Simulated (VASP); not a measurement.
The system is TaSe2.

```
Ta Se
1.0
     3.50985    0.00000    0.00000
    -1.75492    3.03962    0.00000
     0.00000    0.00000    6.59960
Ta Se
1 2
Direct
  0.00000 0.00000 0.00000
  0.33333 0.66667 0.24661
  0.66667 0.33333 0.75339
```

The cell is a database's computed one.

- Program: VASP 6.6.1
- Task: relaxation of cell and atoms
- Functional: optPBE-vdW
- Potentials or basis: VASP PAW PBE potentials, release 64 (Ta_pv, Se)
- Cutoff: 600 eV
- k mesh: 9 × 9 × 4
- Occupations: fermi-dirac, width 0.05 eV
- Spin: no spin polarisation

At the start: pressure 2.7 GPa; volume 23.47 Å³/atom.

Task: How do energy, volume and symmetry change on relaxing?

Result: Over 12 steps the energy falls by 8.8 meV/atom and the volume is 23.17 Å³/atom (-1.3 %); space group P-3m1 (No. 164, to 0.05 Å).

The path:
| step | energy change (eV) | largest force (eV/Å) | pressure (GPa) | volume (Å³) |
| --- | --- | --- | --- | --- |
| 1 | 0.0000 | 0.5754 | 2.66 | 70.41 |
| 2 | 0.0282 | 0.5888 | -4.35 | 74.46 |
| 3 | -0.0190 | 0.0956 | -0.29 | 71.94 |
| 4 | -0.0190 | 0.1044 | -0.23 | 71.91 |
| 5 | -0.0202 | 0.0849 | -0.16 | 71.64 |
| 6 | -0.0216 | 0.0369 | 0.03 | 70.95 |
| 7 | -0.0227 | 0.0270 | -0.01 | 70.77 |
| 8 | -0.0252 | 0.0039 | -0.14 | 70.24 |
| 9 | -0.0255 | 0.0656 | -0.30 | 69.16 |
| 10 | -0.0262 | 0.0323 | -0.21 | 69.68 |
| 11 | -0.0248 | 0.1256 | 0.84 | 68.95 |
| 12 | -0.0264 | 0.0021 | 0.01 | 69.52 |

Final structure:
```
Ta Se
1.0
     3.51876    0.00000    0.00000
    -1.75938    3.04734    0.00000
     0.00000    0.00000    6.48322
Ta Se
1 2
Direct
  0.00000 0.00000 0.00000
  0.33333 0.66667 0.25650
  0.66667 0.33333 0.74350
```

Caveat: the PAW data sets were made with another functional, which shifts forces and pressure a little.

The optPBE-vdW cell relaxation behind this (3 atoms in its input) needed 10 min of wall time on one MPI rank of Intel Xeon 6975P-C (Granite Rapids). Command: `mpirun -np 1 vasp_std > vasp.out`. The host was shared with other jobs, which can slow a run.
